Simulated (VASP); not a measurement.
MnRh under changes of volume

One of the cells (13.364 Å³/atom); the others are scaled copies at fixed shape and fractional positions:

```
CELL_PARAMETERS angstrom
2.98986 0.00000 0.00000
0.00000 2.98986 0.00000
0.00000 0.00000 2.98986
ATOMIC_POSITIONS crystal
Rh 0.50000 0.50000 0.50000
Mn 0.00000 0.00000 0.00000
```

```yaml
Program: VASP 6.6.1
Functional: PBEsol
Potentials_or_basis: VASP PAW PBE potentials, release 64 (Rh_pv, Mn_pv)
Cutoff: 520 eV
k_mesh: 8 × 8 × 8
Occupations: fermi-dirac, width 0.05 eV
Spin: collinear spin, ferromagnetic start
Starting_moments: "[0.6, 4.0] μB"
```

| volume (Å³/atom) | energy over the lowest point (meV/atom) | pressure (GPa) | moment (μB per cell) |
| --- | --- | --- | --- |
| 12.829 | ? | ? | ? |
| 13.096 | 3.64 | 4.2 | 4.06 |
| 13.364 | 0.00 | 0.0 | 4.09 |
| 13.631 | 3.25 | -4.0 | 4.11 |
| 13.898 | 12.86 | -7.5 | 4.12 |

Task: What does the run at 12.829 Å³/atom give?

Result: Energy over the lowest point 14.60 meV/atom; pressure 8.9 GPa; moment 4.02 μB per cell.

Worked out: A Birch-Murnaghan fit of order 2 (a polynomial in V^(-2/3)) to the other rows has its minimum at 13.37 Å³/atom with B0 = V·E''(V) = 208 GPa. It gives 14.99 meV/atom at 12.829 Å³/atom, against the run's 14.60, and -dE/dV = 9.3 GPa, against 8.9. A straight line through the other rows of the moment, of slope 0.0748 μB per Å³/atom, extrapolates to 4.04 μB, against the run's 4.02.

Energies are extrapolated to zero smearing.

Caveats: the PAW data sets were made with another functional, which shifts forces and pressure a little.

Cost: 5 timed runs behind this (PBEsol equation of state; inputs of 2 atoms) took 13 to 14 s of wall time each (median 13 s), on one MPI rank of Intel Xeon 6975P-C (Granite Rapids). Launch command: `mpirun -np 1 vasp_std > vasp.out`. The hosts were shared with other jobs.
